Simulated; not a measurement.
Mg2Ge:

```xyz
3
Lattice="0.0000 3.1890 3.1890 3.1890 0.0000 3.1890 3.1890 3.1890 0.0000" Properties=species:S:1:pos:R:3 pbc="T T T"
Ge    0.0000    0.0000    0.0000
Mg    4.7835    4.7835    4.7835
Mg    1.5945    1.5945    1.5945
```

Base run:

* Program: an electronic-structure code
* Functional: PBE
* Potentials or basis: built-in PAW
* Cutoff: 420 eV (not typed: the program's choice for these potentials)
* k mesh: 7 × 7 × 7
* Occupations: fermi-dirac, width 0.05 eV
* Spin: no spin polarisation

Its results: band gap on the k mesh 0.28 eV, indirect (least direct gap 1.06 eV); pressure 1.0 GPa.

Q: The run is repeated on the same cell with these changes: functional from PBE to RPBE. What comes out?

A: Band gap on the k mesh 0.30 eV, indirect (least direct gap 1.16 eV); pressure 2.6 GPa.

RPBE binds less tightly than PBE, so the same cell stands under more pressure.

Caveats: the k mesh misses the band edges, so the gap on the mesh is wider than the one along the path; the PAW data sets come from PBE, with cores solved anew for the run's functional, which leaves a small shift of forces and pressure (some runs).

Wall-clock times with 3 atoms in the input: RPBE band structure, 4.6 s; PBE band structure, 4.7 s. They ran on one thread of Intel Xeon at 2.3 GHz. The times give a sense of scale, and aren't a controlled comparison. The hosts were shared, and the program was a development build.
